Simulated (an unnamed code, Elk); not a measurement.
Core levels of ZrN

```
Zr N
1.0
     0.00000    2.28423    2.28423
     2.28423    0.00000    2.28423
     2.28423    2.28423    0.00000
Zr N
1 1
Direct
  0.00000 0.00000 0.00000
  0.50000 0.50000 0.50000
```

Atom numbers follow the list: Zr1, N2.

The cell is COD entry 4303945, as deposited and not checked against the literature; nothing was relaxed.

Spin polarisation is left out, and whether a magnetic state lies lower isn't shown here.

The calculation used DFT, PBE, all-electron APW+lo, Dirac cores, scalar-relativistic bands in Elk 11.2.3 with local patches.

Numerical set-up: a Γ-centred 10×10×10 k mesh, Fermi–Dirac smearing of 0.0136 eV, R·Kmax = 8 on the mean sphere radius, lmax = 10, no spin polarisation; the unnamed code's LAPW agrees with Elk's plain run of this crystal in finding no gap (where the two part, Elk's levels and gaps are left out).

Levels are Kohn–Sham eigenvalues in eV below the Fermi level. Cores are solved by the Dirac equation on point nuclei, without Breit or QED terms; the bands are scalar-relativistic. These are initial-state values: measured binding energies are usually larger (except deep s levels of the heaviest atoms), while splittings and shifts carry over better.

Zr1 (sphere radius 2.34 bohr, 37.43 e inside): 1s 17812.2, 2s 2463.2, 2p1/2 2254.3, 2p3/2 2168.4, 3s 399.38, 3p1/2 321.63, 3p3/2 307.96, 3d3/2 170.93, 3d5/2 168.43

**Question.** List the core levels of N2.

**Answer.** 1s 377.44.

**Question.** What are the spin–orbit splittings of the core shells of Zr1?

**Answer.** 2p 85.9 eV, 3p 13.7 eV, 3d 2.5 eV.

Shifts from these values (positive: deeper below the Fermi level) under changes of the run:

| change | Zr1 1s (eV) | Zr1 3d5/2 (eV) | N2 1s (eV) |
| --- | --- | --- | --- |
| functional revPBE | +0.96 | +0.01 | +0.36 |
| volume scaled by 1.02 | +0.11 | +0.10 | +0.03 |
| volume scaled by 0.96 | -0.23 | -0.20 | -0.07 |
| volume scaled by 0.98 | -0.11 | -0.10 | -0.03 |
| functional AM05 | ? | -0.02 | ? |
| volume scaled by 1.04 | +0.21 | +0.19 | +0.06 |
| volume scaled by 0.99 | -0.05 | -0.05 | -0.02 |
| volume scaled by 1.06 | +0.31 | +0.28 | +0.08 |
| volume scaled by 0.94 | -0.35 | -0.31 | -0.10 |
| volume scaled by 1.01 | +0.05 | +0.05 | +0.01 |

**Question.** Fill in "N2 1s (eV)" for the row "functional AM05".

**Answer.** -2.70.

**Question.** Fill in "Zr1 1s (eV)" for the row "functional AM05".

**Answer.** -24.24.

Wall-clock with 2 atoms in the input: unnamed code, 12 s, on one thread of Arm Neoverse N1 or Arm Neoverse V1 (where recorded). Time covers all that its run computed. The unnamed code was a development build.
